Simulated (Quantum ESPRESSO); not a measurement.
The system is TiNb.

```xyz
2
Lattice="1.6410 -2.3180 0.0000 1.6410 2.3180 0.0000 0.0000 0.0000 4.6459" Properties=species:S:1:pos:R:3 pbc="T T T"
Nb    0.0000    0.0000    0.0000
Ti    1.6410    0.0000    2.3230
```

The cell comes from a database or a generator and needn't be the stable form of this composition.

* Program: Quantum ESPRESSO 7.5
* Task: single point
* Functional: PBEsol
* Potentials or basis: GBRV 1.5 PBEsol
* Cutoff: 612 eV
* Density cutoff: 4898 eV
* k mesh: 10 × 10 × 6
* Occupations: fermi-dirac, width 0.05 eV
* Spin: no spin polarisation

On this cell: pressure -6.1 GPa; largest force under 0.003 eV/Å; band gap on the k mesh none (metal or under the smearing width).

The same run follows on a disturbed copy (atoms moved at random, drawn with an rms of 0.05 Å):

```
CELL_PARAMETERS angstrom
1.64100 -2.31805 0.00000
1.64100 2.31805 0.00000
0.00000 0.00000 4.64595
ATOMIC_POSITIONS crystal
Nb 0.01147 0.99875 0.99635
Ti 0.51640 0.50483 0.49720
```

Task: What does the disturbed cell give?

Result: The energy (extrapolated to zero smearing) moves by +0.3 meV/atom; pressure -6.1 GPa; largest force 0.057 eV/Å; band gap on the k mesh none (metal or under the smearing width).

Forces on the atoms (eV/Å):
```
Nb   0.057  0.001  0.008
Ti  -0.057 -0.001 -0.008
```

Stress tensor (GPa, compression positive):
```
-6.65  0.00  0.00
 0.00 -5.92  0.00
 0.00  0.00 -5.69
```

Of two timed runs behind this (PBEsol single point; inputs of 2 atoms), the shorter took 32 s of wall time and the longer 70 s, on 2 MPI ranks of Arm Neoverse V2. Launch command of the longer: `OMP_NUM_THREADS=1 mpirun -n 2 pw.x -nk 2 -in pw.in > pw.out`. The hosts were shared, so the times are rough.
